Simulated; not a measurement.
# Stiffness of ScAg from strained cells

```yaml
crystal:
  lattice:
    - [3.41200, 0.00000, 0.00000]
    - [0.00000, 3.41200, 0.00000]
    - [0.00000, 0.00000, 3.41200]
  atoms:
    - { symbol: Sc, position: [0.50000, 0.50000, 0.50000] }
    - { symbol: Ag, position: [0.00000, 0.00000, 0.00000] }
```

Atoms are numbered in the order listed.

The cell is COD entry 1509537, as deposited and not checked against the literature; nothing was relaxed.

Method: DFT, PBEsol, all-electron LAPW, scalar-relativistic.

The runs use a Γ-centred 10×10×10 k mesh, Fermi–Dirac smearing of 0.05 eV, basis error target 0.5 meV/atom, no spin polarisation.

The unstrained cell is at -2.17 GPa. Large strains and very small stresses are left out. Each strain is applied once, with fractional coordinates held (clamped ions), and σ below is the change of stress, positive in tension. One finite strain gives stress–strain coefficients at this pressure with an error of the order of the strain times third-order constants, a few per cent for each per cent of strain. In a metal the k mesh adds noise of tens of per cent to soft shears.

Question: Estimate the stiffness probed by this change, and the stress that it gives: equal xy, yz and zx engineering shear strains of -1 %.

Answer: σxy = -0.42 GPa and γxy = 2εxy = -0.0100, so C44 (clamped ions) = σxy/γxy = 42 GPa.

Question: Estimate the stiffness probed by this change, and the stress that it gives: equal xy, yz and zx engineering shear strains of +1 %.

Answer: σxy = 0.39 GPa and γxy = 2εxy = 0.0100, so C44 (clamped ions) = σxy/γxy = 39 GPa.

Question: The two estimates of C44 (clamped ions) differ. Why, and which value is best?

Answer: Finite strains add third-order terms, and in a metal the k mesh adds noise; two strains on one mesh can't tell these apart, so neither value is shown to be the better.

Run times: 3 timed runs behind this (inputs of 2 atoms) took 9.9 to 28 s of wall time each, on one thread of Arm Neoverse V1 or Intel Xeon 6975P-C (Granite Rapids). Launch command: `dft run input.yaml --threads 1 --pin off --max-ram 3072MiB --backend cpu --events-out ev --progress --plain --runs-dir out`. The hosts were shared, and the program was a development build.
